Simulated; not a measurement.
# SiC (F-43m): from the listed cell to zero pressure

Where does the pressure of SiC (F-43m) vanish?

Computed with an electronic-structure code (DFT PBEsol, scalar-relativistic, plane waves, PAW, unless a step's input says otherwise).

**1. Starting point**

Symmetry: F-43m, No. 216, cubic system. The conventional cell has a = 4.358 Å, b = 4.358 Å, c = 4.358 Å, α = 90.00°, β = 90.00°, γ = 90.00°. Si (site symmetry -43m) has 4 C at 1.89 Å as nearest neighbours. C (site symmetry -43m) is surrounded by 4 Si at 1.89 Å.

As a file:

```cif
data_structure
_symmetry_space_group_name_H-M 'P 1'
_symmetry_Int_Tables_number 1
_cell_length_a 3.0816
_cell_length_b 3.0816
_cell_length_c 3.0816
_cell_angle_alpha 60.000
_cell_angle_beta 60.000
_cell_angle_gamma 60.000
_cell_volume 20.69
loop_
_atom_site_label
_atom_site_type_symbol
_atom_site_fract_x
_atom_site_fract_y
_atom_site_fract_z
_atom_site_occupancy
Si1 Si 0.00000 0.00000 0.00000 1
C1 C 0.25000 0.25000 0.25000 1
```

**2. First run, at the start cell**

File input.yaml:

```yaml
crystal:
  lattice:
    - [0.0, 2.179, 2.179]
    - [2.179, 0.0, 2.179]
    - [2.179, 2.179, 0.0]
  atoms:
    - { symbol: Si, position: [0.0, 0.0, 0.0] }
    - { symbol: C, position: [0.25, 0.25, 0.25] }
basis:
  ecutwfc: 420
  ecutrho_ratio: 4
kpoints:
  mp_grid: { grid: [18, 18, 18] }
hamiltonian:
  xc: pbesol
scf:
  occupations: { method: gaussian, width: 0.05 }
output:
  forces: true
  stress: true
  eigenvalues: true
```

Command:

```sh
> dft run input.yaml --threads 1 --pin off --max-ram 2560MiB --backend cpu --events-out ev --progress --plain --runs-dir out
```

After this run come: Next volume, run 2; Volume adjusted, run 3.

Before running it: what results should come out? Wanted: volume; pressure; conventional cell; gap on the mesh.

**Answer**, as computed:

| quantity | value |
| --- | --- |
| volume | 10.338 Å³/atom |
| pressure | 0.00 GPa |
| conventional cell | a = 4.357 Å, b = 4.357 Å, c = 4.357 Å, α = 90.00°, β = 90.00°, γ = 90.00° |
| gap on the mesh | 1.24 eV |

What this shows: The volume went from 10.35 to 10.34 Å³/atom (-0.1 %), where 0.00 GPa is left. Against the measured lattice constant a of SiC, 4.3589 Å (powder; quoted in “On-Demand CMOS-Compatible Fabrication of Ultrathin Self-Aligned SiC Nanowire Arrays”, 2018, pmc:6267454), the calculated 4.357 Å is off by 0.0 %. The calculation has no thermal expansion or zero-point motion.

These are semilocal Kohn-Sham gaps, which aren't the measured quantity. Such gaps usually fall short of the measured ones.

**Sources of the measured values.**

“On-Demand CMOS-Compatible Fabrication of Ultrathin Self-Aligned SiC Nanowire Arrays”, 2018, pmc:6267454 quotes, for a powder of SiC: lattice constant a 4.3589 Å.

Run times: 3 timed runs behind this (PBEsol single point; inputs of 2 atoms) needed 3.6 to 3.8 s of wall time each, on one thread of AMD EPYC 7R43 (Zen 3). The hosts were shared, so the times are rough. The program was a development build.
